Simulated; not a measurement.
SiO2 under changes of volume

One of the cells (16.791 Å³/atom); the others are scaled copies at fixed shape and fractional positions:

```xyz
12
Lattice="-5.1085 3.9790 2.4783 5.1085 -3.9790 2.4783 5.1085 3.9790 -2.4783" Properties=species:S:1:pos:R:3 pbc="T T T"
Si    4.0681   -2.8378    2.4783
Si    1.0404    6.8167    0.0000
Si    6.1489    1.1412    0.0000
Si   -1.0404    2.8378    2.4783
O     0.0000    0.0000    4.4891
O     0.0000    3.9790    2.0108
O     7.6628    0.6006   -0.2060
O    -2.5543    3.3784    2.2722
O     4.2980   -1.5167    1.5624
O     5.9190    1.5167    1.5624
O     5.9190    2.4623   -0.9158
O    -0.8105    1.5167    1.5624
```

```yaml
Program: an electronic-structure code
Functional: PBE
Potentials_or_basis: built-in PAW
Cutoff: "420 eV (not typed: the program's choice for these potentials)"
k_mesh: 6 × 6 × 6
Occupations: fermi-dirac, width 0.05 eV
Spin: no spin polarisation
```

```tsv
volume (Å³/atom)	energy over the lowest point (meV/atom)	pressure (GPa)	gap on the mesh (eV)	largest force (eV/Å)
15.784	52.88	13.3	6.00	1.246
16.120	29.02	9.5	5.92	0.944
16.456	12.73	6.1	5.83	0.666
16.791	3.26	3.0	5.73	0.410
17.127	0.00	0.2	5.63	0.310
17.463	?	?	?	?
17.799	9.67	-4.6	5.40	0.654
```

Task: What does the run at 17.463 Å³/atom give?

Result: Energy over the lowest point 2.29 meV/atom; pressure -2.4 GPa; gap on the mesh 5.52 eV; largest force 0.489 eV/Å.

Worked out: A Birch-Murnaghan fit of order 3 (a polynomial in V^(-2/3)) to the other rows has its minimum at 17.15 Å³/atom with B0 = V·E''(V) = 135 GPa and B' = 4.1 at fixed shape and positions, which overstates the stiffness. It gives 2.29 meV/atom at 17.463 Å³/atom, against the run's 2.29, and -dE/dV = -2.3 GPa, against -2.4. A parabola through the other rows of the gap, of slope -5.93 eV per unit of ln V there, gives 5.52 eV, against the run's 5.52.

Energies are extrapolated to zero smearing.

Caveats: forces of over 1 eV/Å show positions far from the minimum, so gaps and moduli don't describe the material at rest (some runs).

A mesh can miss the band edges.

Time and hardware: 7 timed runs behind this (PBE single point; inputs of 12 atoms) needed 14 to 26 s of wall time each (median 22 s), on 4 threads of Arm Neoverse N1. Launch command: `dft run input.yaml --threads 4 --pin off --max-ram 11264MiB --backend cpu --events-out ev --progress --plain --runs-dir out`. The hosts were shared, and the program was a development build.
